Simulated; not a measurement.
A relaxation of cell and atoms of AlBiO₃ (R3c) from a database structure with a plane-wave code, at the level r2SCAN. The starting cell comes from a relaxation with PBE.

```yaml
crystal:
  lattice:
    - [2.7119723454, 1.5657579637, 4.4938726152]
    - [-2.7119723454, 1.5657579637, 4.4938726152]
    - [0.0, -3.1315159273, 4.4938726152]
  atoms:
    - { symbol: Al, position: [0.2784874192, 0.2784874192, 0.2784874192] }
    - { symbol: Al, position: [0.7784874192, 0.7784874192, 0.7784874192] }
    - { symbol: Bi, position: [0.0037581367, 0.0037581367, 0.0037581367] }
    - { symbol: Bi, position: [0.5037581367, 0.5037581367, 0.5037581367] }
    - { symbol: O, position: [0.550901849, 0.0791840693, 0.9911705258] }
    - { symbol: O, position: [0.050901849, 0.4911705258, 0.5791840693] }
    - { symbol: O, position: [0.9911705258, 0.550901849, 0.0791840693] }
    - { symbol: O, position: [0.4911705258, 0.5791840693, 0.050901849] }
    - { symbol: O, position: [0.5791840693, 0.050901849, 0.4911705258] }
    - { symbol: O, position: [0.0791840693, 0.9911705258, 0.550901849] }
kpoints:
  mp_grid: { grid: [6, 6, 6] }
hamiltonian:
  xc: r2scan
scf:
  occupations: { method: fermi_dirac, width: 0.02 }
relax:
  f_tol: 0.005
  cell: {}
output:
  write_density: true
  write_potential: true
  elf: true
  volumetric_format: npy
```

The trajectory has 8 recorded frames, each with positions in Å and forces in eV/Å. The last, and any step after a large change of cell, is solved on a basis re-selected at its cell; pressure is positive in compression.

Step 1: energy 0.0 meV/atom from step 1, largest force component 0.344 eV/Å, pressure -5.74 GPa
```xyz
10
Lattice="2.7120 1.5658 4.4939 -2.7120 1.5658 4.4939 0.0000 -3.1315 4.4939" Properties=species:S:1:pos:R:3:forces:R:3 pbc="T T T"
Al    0.0000    0.0000    3.7545    0.0000    0.0000   -0.0210
Al    0.0000    0.0000   10.4953    0.0000    0.0000   -0.0210
Bi    0.0000    0.0000    0.0507    0.0000    0.0000   -0.3436
Bi    0.0000    0.0000    6.7915    0.0000    0.0000   -0.3436
O     1.2793   -2.1173    7.2857    0.0733    0.0182    0.1215
O    -1.1940   -0.9650    5.0388    0.0525    0.0544    0.1215
O     1.1940    2.1665    7.2857   -0.0525    0.0544    0.1215
O    -0.2387    1.5165    5.0388    0.0208   -0.0726    0.1215
O     1.4327   -0.5515    5.0388   -0.0733    0.0182    0.1215
O    -2.4733   -0.0492    7.2857   -0.0208   -0.0726    0.1215
```

Step 2: energy -5.9 meV/atom from step 1, largest force component 0.110 eV/Å, pressure -0.57 GPa
```xyz
10
Lattice="2.6890 1.5525 4.4593 -2.6890 1.5525 4.4593 0.0000 -3.1050 4.4593" Properties=species:S:1:pos:R:3:forces:R:3 pbc="T T T"
Al    0.0000    0.0000    3.7248    0.0000    0.0000   -0.0333
Al    0.0000    0.0000   10.4137    0.0000    0.0000   -0.0333
Bi    0.0000    0.0000    0.0403    0.0000    0.0000    0.0498
Bi    0.0000    0.0000    6.7292    0.0000    0.0000    0.0498
O     1.2688   -2.0893    7.2332   -0.0075   -0.1100   -0.0055
O    -1.1750   -0.9616    5.0036   -0.0990    0.0485   -0.0055
O     1.1750    2.1434    7.2332    0.0990    0.0485   -0.0055
O    -0.2453    1.4984    5.0036    0.0915    0.0615   -0.0055
O     1.4203   -0.5368    5.0036    0.0075   -0.1100   -0.0055
O    -2.4437   -0.0541    7.2332   -0.0915    0.0615   -0.0055
```

Step 3: energy -6.5 meV/atom from step 1, largest force component 0.055 eV/Å, pressure -0.18 GPa
```xyz
10
Lattice="2.6910 1.5536 4.4322 -2.6910 1.5536 4.4322 0.0000 -3.1073 4.4322" Properties=species:S:1:pos:R:3:forces:R:3 pbc="T T T"
Al    0.0000    0.0000    3.6992    0.0000    0.0000    0.0130
Al    0.0000    0.0000   10.3474    0.0000    0.0000    0.0130
Bi    0.0000    0.0000    0.0497    0.0000    0.0000    0.0099
Bi    0.0000    0.0000    6.6980    0.0000    0.0000    0.0099
O     1.2737   -2.1000    7.1870    0.0065   -0.0549   -0.0078
O    -1.1818   -0.9542    4.9709   -0.0443    0.0331   -0.0078
O     1.1818    2.1531    7.1870    0.0443    0.0331   -0.0078
O    -0.2354    1.5005    4.9709    0.0508    0.0218   -0.0078
O     1.4172   -0.5464    4.9709   -0.0065   -0.0549   -0.0078
O    -2.4555   -0.0531    7.1870   -0.0508    0.0218   -0.0078
```

Step 4: energy -6.9 meV/atom from step 1, largest force component 0.039 eV/Å, pressure +0.02 GPa
```xyz
10
Lattice="2.6865 1.5510 4.4385 -2.6865 1.5510 4.4385 0.0000 -3.1021 4.4385" Properties=species:S:1:pos:R:3:forces:R:3 pbc="T T T"
Al    0.0000    0.0000    3.7054    0.0000    0.0000    0.0291
Al    0.0000    0.0000   10.3631    0.0000    0.0000    0.0291
Bi    0.0000    0.0000    0.0509    0.0000    0.0000   -0.0392
Bi    0.0000    0.0000    6.7087    0.0000    0.0000   -0.0392
O     1.2759   -2.1062    7.1966    0.0100   -0.0255    0.0034
O    -1.1861   -0.9441    4.9774   -0.0171    0.0214    0.0034
O     1.1861    2.1580    7.1966    0.0171    0.0214    0.0034
O    -0.2246    1.4992    4.9774    0.0270    0.0041    0.0034
O     1.4106   -0.5551    4.9774   -0.0100   -0.0255    0.0034
O    -2.4619   -0.0518    7.1966   -0.0270    0.0041    0.0034
```

Step 5: energy -7.1 meV/atom from step 1, largest force component 0.055 eV/Å, pressure -0.10 GPa
```xyz
10
Lattice="2.6864 1.5510 4.4467 -2.6864 1.5510 4.4467 0.0000 -3.1020 4.4467" Properties=species:S:1:pos:R:3:forces:R:3 pbc="T T T"
Al    0.0000    0.0000    3.7187    0.0000    0.0000   -0.0545
Al    0.0000    0.0000   10.3888    0.0000    0.0000   -0.0545
Bi    0.0000    0.0000    0.0395    0.0000    0.0000   -0.0075
Bi    0.0000    0.0000    6.7096    0.0000    0.0000   -0.0075
O     1.2835   -2.1246    7.2116    0.0413    0.0230    0.0207
O    -1.1983   -0.9282    4.9883    0.0406    0.0242    0.0207
O     1.1983    2.1738    7.2116   -0.0406    0.0242    0.0207
O    -0.2047    1.5018    4.9883    0.0007   -0.0472    0.0207
O     1.4030   -0.5736    4.9883   -0.0413    0.0230    0.0207
O    -2.4817   -0.0492    7.2116   -0.0007   -0.0472    0.0207
```

Step 6: energy -7.1 meV/atom from step 1, largest force component 0.029 eV/Å, pressure +0.04 GPa
```xyz
10
Lattice="2.6861 1.5508 4.4531 -2.6861 1.5508 4.4531 0.0000 -3.1017 4.4531" Properties=species:S:1:pos:R:3:forces:R:3 pbc="T T T"
Al    0.0000    0.0000    3.7176    0.0000    0.0000    0.0295
Al    0.0000    0.0000   10.3972    0.0000    0.0000    0.0295
Bi    0.0000    0.0000    0.0332    0.0000    0.0000   -0.0027
Bi    0.0000    0.0000    6.7128    0.0000    0.0000   -0.0027
O     1.2898   -2.1292    7.2261   -0.0046   -0.0009   -0.0089
O    -1.1990   -0.9201    4.9996   -0.0030   -0.0035   -0.0089
O     1.1990    2.1815    7.2261    0.0030   -0.0035   -0.0089
O    -0.1974    1.4985    4.9996   -0.0015    0.0044   -0.0089
O     1.3964   -0.5783    4.9996    0.0046   -0.0009   -0.0089
O    -2.4888   -0.0524    7.2261    0.0015    0.0044   -0.0089
```

Step 7: energy -7.1 meV/atom from step 1, largest force component 0.001 eV/Å, pressure 0.00 GPa
```xyz
10
Lattice="2.6862 1.5509 4.4522 -2.6862 1.5509 4.4522 0.0000 -3.1017 4.4522" Properties=species:S:1:pos:R:3:forces:R:3 pbc="T T T"
Al    0.0000    0.0000    3.7189    0.0000    0.0000    0.0006
Al    0.0000    0.0000   10.3972    0.0000    0.0000    0.0006
Bi    0.0000    0.0000    0.0342    0.0000    0.0000   -0.0001
Bi    0.0000    0.0000    6.7125    0.0000    0.0000   -0.0001
O     1.2885   -2.1279    7.2238   -0.0002    0.0002   -0.0001
O    -1.1986   -0.9219    4.9977    0.0001   -0.0003   -0.0001
O     1.1986    2.1798    7.2238   -0.0001   -0.0003   -0.0001
O    -0.1991    1.4989    4.9977   -0.0003    0.0001   -0.0001
O     1.3977   -0.5770    4.9977    0.0002    0.0002   -0.0001
O    -2.4871   -0.0519    7.2238    0.0003    0.0001   -0.0001
```

Step 8: energy -7.0 meV/atom from step 1, largest force component 0.001 eV/Å, pressure +0.01 GPa
```xyz
10
Lattice="2.6862 1.5509 4.4522 -2.6862 1.5509 4.4522 0.0000 -3.1017 4.4522" Properties=species:S:1:pos:R:3:forces:R:3 pbc="T T T"
Al    0.0000    0.0000    3.7189    0.0000    0.0000    0.0006
Al    0.0000    0.0000   10.3972    0.0000    0.0000    0.0006
Bi    0.0000    0.0000    0.0342    0.0000    0.0000    0.0002
Bi    0.0000    0.0000    6.7125    0.0000    0.0000    0.0002
O     1.2885   -2.1279    7.2238   -0.0002    0.0002   -0.0003
O    -1.1986   -0.9219    4.9977    0.0001   -0.0003   -0.0003
O     1.1986    2.1798    7.2238   -0.0001   -0.0003   -0.0003
O    -0.1991    1.4989    4.9977   -0.0003    0.0001   -0.0003
O     1.3977   -0.5770    4.9977    0.0002    0.0002   -0.0003
O    -2.4871   -0.0519    7.2238    0.0003    0.0001   -0.0003
```

The walk took 7 steps and changed the volume by -2.8 %. The last SCF, on a fresh basis, lies 7.0 meV an atom below the first. Final cell: it is trigonal, R3c (No. 161); conventional cell a = 5.372 Å, c = 13.357 Å, 11.13 Å³ an atom. Around Al lie 6 O at 1.87–1.98 Å; around Bi lie 6 O at 2.29–2.54 Å; around O lie 2 Al at 1.87–1.98 Å and 2 Bi at 2.29–2.54 Å.

Run as `dft run input.yaml --threads 4 --pin off --max-ram 6451MiB --backend cpu --events-out ev --progress --plain --runs-dir out`.

**Question.** What wall time did it need on 4 threads of Intel(R) Xeon(R) Processor @ 2.50GHz (Skylake/Cascade Lake), with other jobs on the host, load about 0.9 per core, and what peak of host memory did it reach?

**Answer.** About 2.5 min, with a peak of 0.75 GiB.

(Simulation; spin polarisation is off.)
